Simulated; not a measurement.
# SbOF: one candidate structure, part 4 of 4

Where does SbOF go from the start given, structure reported for this formula (Pnma, No. 62)?

DFT PBE, scalar-relativistic, plane waves, PAW. Earlier steps stand in the parts before.

### Step 5. Changing settings: symmetry.detect false, mp_grid.grid [1, 2, 1]

input.yaml reads:

```yaml
crystal:
  lattice:
    - [8.9613358041, 0.0, 0.0]
    - [0.0, 4.1777711378, 0.0]
    - [0.0, 0.0, 5.9044575161]
  atoms:
    - { symbol: Sb, position: [0.0695757592, 0.25, 0.2008016859] }
    - { symbol: Sb, position: [0.4304242408, 0.75, 0.7008016859] }
    - { symbol: Sb, position: [0.5695757592, 0.25, 0.2991983141] }
    - { symbol: Sb, position: [0.9304242408, 0.75, 0.7991983141] }
    - { symbol: O, position: [0.051079522, 0.75, 0.0896230033] }
    - { symbol: O, position: [0.448920478, 0.25, 0.5896230033] }
    - { symbol: O, position: [0.551079522, 0.75, 0.4103769967] }
    - { symbol: O, position: [0.948920478, 0.25, 0.9103769967] }
    - { symbol: F, position: [0.2708728033, 0.25, 0.0555327283] }
    - { symbol: F, position: [0.2291271967, 0.75, 0.5555327283] }
    - { symbol: F, position: [0.7708728033, 0.25, 0.4444672717] }
    - { symbol: F, position: [0.7291271967, 0.75, 0.9444672717] }
  symmetry: { detect: false }
basis:
  ecutwfc: 420
kpoints:
  mp_grid: { grid: [1, 2, 1] }
hamiltonian:
  xc: pbe
scf:
  occupations: { method: gaussian, width: 0.02 }
output:
  forces: true
  eigenvalues: true
  stress: true
```

The run is started by

```bash
> dft run input.yaml --threads 1 --pin off --max-ram 2560MiB --backend cpu --events-out ev --progress --plain --runs-dir out
```

Standard output:

```text
Warning: RAYON_NUM_THREADS=1 ignored (pool sized by the plan → 1); use --threads N
Engine: dft, aarch64-unknown-linux-gnu
Pseudopotentials: kind: paw
Pseudopotential: Sb, paw, valence charge 15, recommended cutoff 420 eV (normal), Sb.paw
Pseudopotential: O, paw, valence charge 6, recommended cutoff 420 eV (normal), O.paw
Pseudopotential: F, paw, valence charge 7, recommended cutoff 420 eV (normal), F.paw
Functional definition: PBE
  parameter kappa = 0.804
  parameter beta = 0.06672455060314922
  exchange = pbe_x(kappa = kappa, mu = beta*pi^2/3)
  correlation = pbe_c(beta = beta)
Crystal: 12 atoms, lattice volume = 221.054 Å³
Basis set: ecut = 420 eV, 4295 PW (Γ), exchange–correlation on 120×60×80 points (8 copies of the dense FFT grid, shifted against one another)
Bands: 68, of which v1, the nominal top of the filled ones, is band 56 counted from 1 (55 counted from 0)
Symmetry: 1 space group operations
k-points: 2
Non-local potential: Sb, projectors of the file, l = 0: 2, l = 1: 2, l = 2: 2, l = 3: 2
Non-local potential: O, projectors of the file, l = 0: 2, l = 1: 2, l = 2: 1
Non-local potential: F, projectors of the file, l = 0: 2, l = 1: 2, l = 2: 1
PAW form: soft (Blöchl's): semilocal exchange-correlation on the pseudo side does not see the compensation charge
PAW one-centre angular grid: Sb, 590 points (default); XC on 64 Gauss nodes
PAW one-centre angular grid: O, 110 points (default); XC on 64 Gauss nodes
PAW one-centre angular grid: F, 110 points (default); XC on 64 Gauss nodes
Initial density: superposition of atomic densities (neutral atoms: chi_scale 0, normalization atom), corrected by the library's trained network
Initial wavefunctions: pseudopotential atomic-orbital guess
Functional: x = pbe(κ = 0.804, μ = 0.2195149727645171), c = pbe(β = 0.06672455060314922)
SCF iter   1: F=—  HF=-31441.723360 eV  |F-HF|=—  |Δ(HF+E_count)|=         —  Δρ=3.92e-3  dr2=1.34e-2  ethr=1.77e-3  ⟨swp⟩=6.0  Hψ=546  notcnv=0  defer=1
preconditioner: auto → Resta (q_TF=auto, 2.436 Å⁻¹)  ε∞=2.7  [insulator: Δε(μ)=3.388 eV  Ē_g=20.364 eV  σ=0.020 eV  W_gap=1.00  n_scr=56 (ndim 8)  ℏωp=26.4 eV  f_vac=0.168  D(μ)=0.00/eV (n_scr^D=0)  ε∞_Penn≈2.7]
SCF iter   2: F=—  HF=-31441.721549 eV  |F-HF|=—  |Δ(HF+E_count)|=   1.81e-3  Δρ=1.80e-3  dr2=2.65e-3  ethr=1.19e-5  ⟨swp⟩=2.0  Hψ=284  notcnv=0  defer=10
SCF iter   3: F=—  HF=-31441.722154 eV  |F-HF|=—  |Δ(HF+E_count)|=   6.05e-4  Δρ=7.76e-4  dr2=5.71e-4  ethr=2.37e-6  ⟨swp⟩=2.0  Hψ=202  notcnv=0  defer=4
automatic band count: iteration 3 solves 65 bands in place of 68: the levels show a gap, and the empty bands left out lie too high to hold charge; the band table lists the bands solved (type scf.n_extra_bands for more)
SCF iter   4: F=—  HF=-31441.722537 eV  |F-HF|=—  |Δ(HF+E_count)|=   3.83e-4  Δρ=1.93e-4  dr2=5.52e-5  ethr=5.10e-7  ⟨swp⟩=2.0  Hψ=190  notcnv=0  defer=4
SCF iter   5: F=—  HF=-31441.722665 eV  |F-HF|=—  |Δ(HF+E_count)|=   1.28e-4  Δρ=7.95e-5  dr2=1.21e-5  ethr=4.93e-8  ⟨swp⟩=3.0  Hψ=238  notcnv=0  defer=4
SCF iter   6: F=—  HF=-31441.722686 eV  |F-HF|=—  |Δ(HF+E_count)|=   2.12e-5  Δρ=6.60e-5  dr2=6.22e-6  ethr=1.08e-8  ⟨swp⟩=3.0  Hψ=238  notcnv=0  defer=4
SCF iter   7: F=—  HF=-31441.722687 eV  |F-HF|=—  |Δ(HF+E_count)|=   6.45e-7  Δρ=1.15e-5  dr2=2.47e-7  ethr=5.56e-9  ⟨swp⟩=2.0  Hψ=198  notcnv=0  defer=4
SCF iter   8: F=-31441.722687 eV  HF=-31441.722687 eV  |F-HF|=1.17e-8  |Δ(HF+E_count)|=   3.14e-7  Δρ=2.04e-6  dr2=9.51e-9  ethr=8.93e-11  ⟨swp⟩=10.0  Hψ=537  notcnv=0
SCF 1 converged in 8 iterations: F = -31441.722687 eV  dr2 = 9.51e-9
SCF converged after 8 iterations
Free energy (F): -31441.722687 eV
Harris-Foulkes:  -31441.722687 eV  (|F-HF|=1.17e-8)
Internal energy: -31441.722687 eV  (E = F + TS)
E sigma→0 (E₀):  -31441.722687 eV
Fermi energy:    6.399406 eV
--- Per-component energies (eV) ---
  E_band       = -1130.831421
  E_kinetic    = 2348.242127
  E_local      = -12041.397945  (includes V_loc(G=0)·N_el)
  E_nonlocal   = 1937.772700
  E_hartree    = 5087.515259
  E_xc         = -1165.197417
  E_vxc        = -1166.174450  (∫ρ·V_xc dr)
  E_paw        = -19735.754788  (= ΣΔE_a)
  E_vpaw       = -2384.324343  (= ΣTr[D̂ρ^β])
  E_aug_tail   = 0.017853  (compensation charges beyond the density's cutoff)
  E_ewald      = -7872.920476
  E_smearing   = -0.000000  (= −TS)
  E_closure    = -0.000000  (closes the sum)
  Σ components = -31441.722687   (vs F -31441.722687, Δ=0.00e0)
--- Forces (eV/Å), atoms counted from 1 ---
  atom   1  Sb     0.02713479     0.00000027     0.03760274
  atom   2  Sb    -0.02714059    -0.00000014     0.03760111
  atom   3  Sb     0.02714509    -0.00000091    -0.03759937
  atom   4  Sb    -0.02715005     0.00000059    -0.03760379
  atom   5  O     -0.31367425    -0.00000004    -0.08468741
  atom   6  O      0.31367423     0.00000002    -0.08468829
  atom   7  O     -0.31367390     0.00000027     0.08468790
  atom   8  O      0.31367283     0.00000013     0.08468679
  atom   9  F     -0.11879645    -0.00000002    -0.02041748
  atom  10  F      0.11879726    -0.00000003    -0.02042050
  atom  11  F     -0.11879743    -0.00000001     0.02041835
  atom  12  F      0.11879395    -0.00000024     0.02042052
  max |Σ_I F_I| component: 1.45e-5 eV/Å
--- Stress (GPa, compression-positive) ---
       -0.764006      -0.000000       0.000003
       -0.000000       1.096150       0.000000
        0.000003       0.000000      -1.589394
  P = ⅓ Tr σ = -0.4191 GPa (-4.191 kbar)
--- Band table (eV) ---
  k-point 0: bands = ["-23.7390", "-23.7332", "-23.7159", "-23.7067", "-23.6122", "-23.6122", "-23.6105", "-23.6060", "-23.6056", "-23.6052", "-23.5619", "-23.5619", "-23.5305", "-23.5301", "-23.4970", "-23.4960", "-23.4804", "-23.4802", "-23.4735", "-23.4733", "-17.6048", "-17.5635", "-17.5271", "-17.4717", "-13.8128", "-13.7632", "-11.7525", "-11.7483", "-3.6448", "-3.4890", "-2.2285", "-1.3364", "-1.2132", "-1.2041", "-0.1980", "0.1297", "0.1755", "0.2199", "0.7588", "0.8339", "0.9558", "1.0930", "1.4505", "1.5345", "1.5684", "1.6445", "1.6683", "2.1610", "2.1751", "2.1752", "2.2344", "2.6101", "3.4310", "3.5817", "4.4001", "4.6993", "8.4074", "8.5314", "9.7104", "9.8101", "10.0803", "10.4665", "11.1313", "11.1440", "11.1963"]
  k-point 1: bands = ["-23.7130", "-23.7130", "-23.7030", "-23.7030", "-23.6118", "-23.6118", "-23.6111", "-23.6111", "-23.5892", "-23.5892", "-23.5881", "-23.5881", "-23.5041", "-23.5041", "-23.5032", "-23.5032", "-23.4799", "-23.4799", "-23.4794", "-23.4794", "-17.5259", "-17.5259", "-17.5160", "-17.5160", "-12.8609", "-12.8609", "-12.8454", "-12.8453", "-3.9978", "-3.9978", "-3.8559", "-3.8559", "-0.0477", "-0.0477", "0.0816", "0.0816", "0.6445", "0.6445", "1.0917", "1.0917", "1.1586", "1.1586", "1.3631", "1.3631", "2.0316", "2.0316", "2.2038", "2.2038", "2.7262", "2.7262", "3.0078", "3.0079", "3.9561", "3.9562", "4.0959", "4.0959", "8.0995", "8.0996", "9.2809", "9.2809", "10.2399", "10.2399", "10.2582", "10.2582", "11.2556"]
```

Run time: 2.8 s. Hardware: 1 thread of Arm Neoverse V1, shared host; peak memory 0.4 GiB.

```tsv
run	ending	energy change	pressure (GPa)	gap (eV)	force (eV/Å)	cycles	time
step 4	converged	0	0.0	3.39	0.00	-	7.5 min
variant	converged	-17.8 meV/atom	-0.4	3.40	0.32	8	2.8 s
```

Changing the use of symmetry and k-point mesh moves the energy by -17.8 meV/atom, and the pressure goes from 0.0 to -0.4 GPa and the largest force goes from 0.00 to 0.32 eV/Å. Sampling errors of the energy have no fixed sign. The other settings changed steer the path, not the converged energy, so the shift is the mesh's. The variant is not converged in its settings.

### Step 6. Results

What follows sums up all 4 parts. Changes of volume or cell count from the first structure of part 1.

Formation energies count from the elements, computed with the same settings in runs not shown here.

| quantity | value |
| --- | --- |
| cell | a = 8.961 Å, b = 4.178 Å, c = 5.904 Å, α = 90.00°, β = 90.00°, γ = 90.00° |
| space group | Pnma (No. 62) |
| volume | 18.42 Å³/atom |
| gap on the mesh | 3.39 eV |
| formation energy from the elements | -1.776 eV/atom |

The space group stayed Pnma, and from the first guess the volume went from 16.62 to 18.42 Å³/atom. With -1.78 eV/atom it lies under the elements, which doesn't yet make it stable against other compounds of them. These runs have no spin-orbit coupling; with Sb it would split and shift bands.

The gaps are Kohn-Sham values of a semilocal functional, not quasiparticle or optical gaps. Such gaps usually fall short of the measured ones; spin-orbit coupling, left out here, narrows gaps with Sb, so the two errors partly cancel.
